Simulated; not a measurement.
# How much do the gradients of AlN with Cr replacing Al depend on the method?

Cell: a supercell of AlN (wurtzite type, P6_3mc) built from a structure deposited in the COD, with the ions relaxed around the defect (PBE).

```
Cr Al N
1.0
     9.33900    0.00000    0.00000
    -3.11300    5.39187    0.00000
     0.00000    0.00000    9.96200
Cr Al N
1 23 24
Direct
  0.11103 0.33619 0.99518
  0.11131 0.33425 0.50053
  0.11022 0.83494 0.00117
  0.11110 0.83354 0.49897
  0.44472 0.33336 0.00020
  0.44489 0.33378 0.49951
  0.44777 0.83739 0.00045
  0.44518 0.83393 0.49958
  0.77752 0.33304 0.00035
  0.77795 0.33330 0.49957
  0.77631 0.82846 0.00046
  0.77788 0.83263 0.49939
  0.22246 0.16766 0.24958
  0.22295 0.16565 0.74833
  0.22361 0.66938 0.24951
  0.22406 0.67084 0.74935
  0.55611 0.16760 0.25003
  0.55611 0.16715 0.75015
  0.55542 0.66648 0.24999
  0.55576 0.66624 0.75001
  0.88824 0.16536 0.24942
  0.88692 0.16382 0.74897
  0.88916 0.66650 0.25015
  0.88918 0.66593 0.74958
  0.11118 0.33540 0.19204
  0.11125 0.33438 0.69331
  0.11134 0.83448 0.19162
  0.11083 0.83318 0.68945
  0.44445 0.33328 0.19108
  0.44490 0.33330 0.69015
  0.44573 0.83496 0.19127
  0.44571 0.83412 0.69024
  0.77818 0.33348 0.19111
  0.77795 0.33309 0.69022
  0.77744 0.83186 0.19126
  0.77771 0.83147 0.68997
  0.22223 0.16773 0.44101
  0.22448 0.16210 0.93866
  0.22267 0.66710 0.44091
  0.22937 0.68404 0.93988
  0.55587 0.16711 0.44066
  0.55752 0.16994 0.94081
  0.55577 0.66679 0.44062
  0.55453 0.66464 0.94079
  0.88938 0.16664 0.44097
  0.87905 0.15492 0.93932
  0.88903 0.66630 0.44058
  0.88927 0.66511 0.94061
```

Sites (sets of like atoms) are named by element and the number of their first atom in this list.

First run. The numbers come from a DFT calculation (PBE, plane waves and PAW, scalar-relativistic, collinear spin, 420 eV cutoff, Γ-centred 3×4×2 k-points, Fermi–Dirac smearing 0.01 eV). Start moments as typed (μB): 3 on each Cr, none on the rest.

```json
{"site": "Cr", "atom": "1", "V_zz (10²¹ V/m²)": "7.33", "η": "0.74", "m (μB)": "2.18"}
{"site": "Al3", "atom": "3", "V_zz (10²¹ V/m²)": "-0.70", "η": "0.38", "m (μB)": "0.01"}
{"site": "Al5", "atom": "5", "V_zz (10²¹ V/m²)": "0.45", "η": "0.87", "m (μB)": "0.00"}
{"site": "Al9", "atom": "9", "V_zz (10²¹ V/m²)": "0.56", "η": "0.61", "m (μB)": "0.00"}
{"site": "Al13", "atom": "13", "V_zz (10²¹ V/m²)": "0.63", "η": "0.33", "m (μB)": "0.00"}
{"site": "Al14", "atom": "14", "V_zz (10²¹ V/m²)": "0.68", "η": "0.31", "m (μB)": "0.00"}
{"site": "Al15", "atom": "15", "V_zz (10²¹ V/m²)": "0.66", "η": "0.20", "m (μB)": "0.00"}
{"site": "Al21", "atom": "21", "V_zz (10²¹ V/m²)": "0.66", "η": "0.29", "m (μB)": "0.00"}
{"site": "N25", "atom": "25", "V_zz (10²¹ V/m²)": "1.33", "η": "0.30", "m (μB)": "-0.01"}
{"site": "N38", "atom": "38", "V_zz (10²¹ V/m²)": "1.11", "η": "0.65", "m (μB)": "0.00"}
{"site": "N40", "atom": "40", "V_zz (10²¹ V/m²)": "-0.91", "η": "0.37", "m (μB)": "0.01"}
{"site": "N44", "atom": "44", "V_zz (10²¹ V/m²)": "-0.26", "η": "0.24", "m (μB)": "0.00"}
{"site": "N46", "atom": "46", "V_zz (10²¹ V/m²)": "-0.88", "η": "0.69", "m (μB)": "0.01"}
{"site": "N48", "atom": "48", "V_zz (10²¹ V/m²)": "-0.14", "η": "0.06", "m (μB)": "0.00"}
```

Second run. The same atoms and settings, except that the functional is r2SCAN and the cutoff is 500 eV.

Question: What does the second run give?

Answer: 

```
site  atom   V_zz     η  change of V_zz  m (μB)
  Cr     1   7.56  0.78           +0.23    2.26
 Al3     3  -0.66  0.52           +0.04    0.00
 Al5     5   0.48  0.74           +0.03    0.00
 Al9     9   0.57  0.51           +0.01    0.00
Al13    13   0.63  0.25            0.00    0.00
Al14    14   0.64  0.34           -0.04    0.00
Al15    15   0.65  0.17           -0.01    0.00
Al21    21   0.66  0.20            0.00    0.00
 N25    25   1.27  0.34           -0.06    0.00
 N38    38   1.21  0.62           +0.10    0.00
 N40    40  -1.34  0.40           -0.43    0.01
 N44    44  -0.30  0.19           -0.04    0.00
 N46    46  -1.19  0.65           -0.31    0.01
 N48    48  -0.15  0.32           -0.01    0.00
```

The largest change of V_zz along a kept axis is on N40, from -0.91 to -1.34. The whole tensor moves most on Cr, by 1.29 along its most changed direction. In per cent, |V_zz| changes by +3 on Cr, -6 to +2 on Al, -5 to +48 on N (all sites that start above 0.5). Where |V_zz| stays above 0.1 and the axes keep their order, η moves most on N48, from 0.06 to 0.32. On N37 (not in the table) the largest principal value lies along another axis in the second run, so the two V_zz can't be compared directly. The table leaves out 34 of the 48 sites, with |V_zz| up to 0.81; their tensors move by 0.04 at most along any direction. The statements above cover all sites.

The defect repeats with the cell of 48 atoms, so it feels its images: sites between two images don't show the values beside a lone defect, and zeros or small values of η there can come from the images' arrangement. Al and N carry a gradient in the pure host already, so the values there aren't the defect's effect alone.
For the first run: The centre was started off its lattice site, so that it could distort. With a gap of 0.1 eV on this mesh, small gradients can still move by 0.1 × 10²¹ V/m² or more as the k-mesh gets denser.
For the second run: The program didn't check the stability of this electronic state in full, so a lower one may lie near. With these PAW files V_zz is typically within 2 to 3 % of all-electron values, but misses above 10 % occur on Al. With a gap of 0.7 eV on this mesh, small gradients can still move by 0.1 × 10²¹ V/m² or more as the k-mesh gets denser.

Run times: of two timed runs behind this (inputs of 48 atoms), the shorter took 5.2 min of wall time and the longer 11 min, on 4 threads of Arm Neoverse V2. Launch command: `dft run input.yaml --threads 4 --pin off --max-ram 10240MiB --backend cpu --events-out ev --progress --plain --runs-dir out`. The machines were shared, so the times are rough. The program was a development build.
